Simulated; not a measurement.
This Nb₃AlC₂ structure is the end of a relaxation. It was relaxed at this level from a Materials Project cell.

Theory: DFT PBE, scalar-relativistic, plane waves, PAW. Cutoff 420 eV, Γ-centred mesh, Gaussian smearing, no spin polarisation.

```
Al Nb C
1.0
     3.12387    0.00000    0.00000
    -1.56194    2.70535    0.00000
     0.00000    0.00000   19.20581
Al Nb C
2 6 4
Cartesian
  0.0000 0.0000 14.4044
  0.0000 0.0000 4.8015
  1.5619 0.9018 7.0490
  0.0000 1.8036 16.6519
  0.0000 1.8036 12.1568
  1.5619 0.9018 2.5539
  0.0000 0.0000 9.6029
  0.0000 0.0000 0.0000
  0.0000 1.8036 8.2772
  1.5619 0.9018 17.8801
  0.0000 1.8036 1.3257
  1.5619 0.9018 10.9286
```

The zero of energy is the elements' standard structures at the same level; no fitted shifts are applied.

Question: What space group does it have?

Answer: P6_3/mmc (No. 194), the MAX phase (312) type. Conventional cell: a = 3.124 Å, c = 19.206 Å. Al is surrounded by 6 Nb at 2.88 Å and 6 Al at 3.12 Å; Nb on a site of symmetry 3m has 3 C at 2.18 Å, 3 Al at 2.88 Å and 9 Nb at 3.12–3.13 Å; Nb on a site of symmetry -3m is surrounded by 6 C at 2.24 Å and 12 Nb at 3.12–3.13 Å; C has 6 Nb at 2.18–2.24 Å.

Question: How far does it lie from the elements in energy?

Answer: −0.57 eV/atom. It lies below the elements, which doesn't yet make it stable against other compounds or structures.

Question: Is it a metal?

Answer: Yes, bands cross the Fermi level on the 12×12×2 mesh.

The last run used a 12×12×2 mesh (in the run's order of axes) for its 12-atom cell and Gaussian smearing of 0.10 eV. The reference form of C is held partly by dispersion forces, which this level lacks. A later test with randomly moved atoms came back to the same energy, though modes that don't fit the test's cell weren't probed.

Wall time of the runs with 12 atoms in the input, where recorded: PBE single point (2 runs), 7.9 to 31 s each; PBE cell relaxation (2 runs), 55 s to 3.6 min each. They ran on one thread of Intel Xeon at 2.7 GHz. Launch command: `dft run input.yaml --threads 1 --pin off --max-ram 2560MiB --backend cpu --events-out ev --progress --plain --runs-dir out`. The times give a sense of scale, and aren't a controlled comparison. The hosts were shared, and the program was a development build.
